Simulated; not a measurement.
This script for the program through its Python package starts 4 runs on MgPd3, space group Pm-3m. What input does the engine get in each?

`mgpd3_walk.py`
```python
'''A displacement scan in MgPd3 with warm starts.'''

import dft as az
import numpy as np

TOLERANCE = 1e-07
FILLING = 'cold'
FUNCTIONAL = 'pbe'
VDW = 'd3bj'
KMESH = (5, 5, 5)
CUTOFF_EV = 450


def main() -> None:
    crystal = (
        az.Lattice.of((3.93603295, 0.0, 0.0), (0.0, 3.93603295, 0.0), (0.0, 0.0, 3.93603295))
        .atom('Mg', (0.0, 0.0, 0.0))
        .atom('Pd', (0.0, 0.5, 0.5))
        .atom('Pd', (0.5, 0.5, 0.0))
        .atom('Pd', (0.5, 0.0, 0.5))
    )

    start = np.array(crystal.resolved().sites[1].position)
    previous, rows = None, []
    for step in range(4):
        target = start + step * 0.015 * np.eye(3)[1]
        setup = (
            crystal.move(1, to=target).calculation()
            .scf(tolerance=TOLERANCE)  # control of the self-consistency loop
            .occupations(FILLING, width=100 * az.meV)
            .functional(FUNCTIONAL, dispersion=VDW)  # exchange and correlation
            .kpoints(mesh=KMESH)  # finer meshes matter most for metals
            .basis(CUTOFF_EV)  # a bare number is in eV
            .pseudopotentials('paw')
            .forces()  # minus the gradient of the free energy
        )
        session = setup.session()
        if previous is not None:
            session.seed_next_step(previous)
        previous = session.plan(retain='density').execute()
        r = previous.report
        rows.append((step, r['lagrangian_ev'], float(np.linalg.norm(r['forces_ev_ang'][1])), r['n_iterations'], r['n_symmetry_ops']))
    rows = [(row[0], 1000 * (row[1] - rows[0][1]), *row[2:]) for row in rows]
    print('          step          dE meV  force on it eV/A      iterations      operations')
    for row in rows:
        print(f'{str(row[0]):>14s}  {row[1]:14.3f}  {row[2]:16.4f}  {row[3]:14d}  {row[4]:14d}')


if __name__ == '__main__':
    main()
```

Run 1:
```yaml
crystal:
  lattice:
    - [3.93603295, 0.0, 0.0]
    - [0.0, 3.93603295, 0.0]
    - [0.0, 0.0, 3.93603295]
  atoms:
    - { symbol: Mg, position: [0.0, 0.0, 0.0] }
    - { symbol: Pd, position: [0.0, 0.5, 0.5] }
    - { symbol: Pd, position: [0.5, 0.5, 0.0] }
    - { symbol: Pd, position: [0.5, 0.0, 0.5] }
basis:
  ecutwfc: 450.0
kpoints:
  mp_grid:
    grid: [5, 5, 5]
hamiltonian:
  xc: pbe
  dispersion: d3bj
  pseudopotentials:
    kind: paw
scf:
  convergence:
    dr2_threshold: 1.0e-07
  occupations:
    method: cold
    width: 0.1
output:
  forces: true
```

Run 2, against run 1:
```diff
-    - { symbol: Pd, position: [0.0, 0.5, 0.5] }
+    - { symbol: Pd, position: [0.0, 0.515, 0.5] }
```

Run 3, against run 1:
```diff
-    - { symbol: Pd, position: [0.0, 0.5, 0.5] }
+    - { symbol: Pd, position: [0.0, 0.53, 0.5] }
```

Run 4, against run 1:
```diff
-    - { symbol: Pd, position: [0.0, 0.5, 0.5] }
+    - { symbol: Pd, position: [0.0, 0.545, 0.5] }
```

```console
$ python mgpd3_walk.py
          step          dE meV  force on it eV/A      iterations      operations
             0           0.000            0.0000               6              48
             1          12.208            0.4160               7               4
             2          49.591            0.8555               7               4
             3         113.808            1.3244               7               4
```

Caveats:
- Dispersion corrections can be off by several per cent in the lattices of metals, and by several GPa in the pressure at a fixed cell.
- For a metal this k-point mesh is coarse: on a finer one energies can move by several to tens of meV an atom and pressures by half a GPa or more, differences at one mesh by less.
- This cell is a computed structure, which may not be the phase found in nature.
- The first step keeps the crystal's symmetry; the moved atom lowers it.
- Finished in 20 s on 1 thread of Arm Neoverse V1, on a shared host, peak memory 0.39 GiB.

(Lines on the test bed's own set-up are left out of the output.)
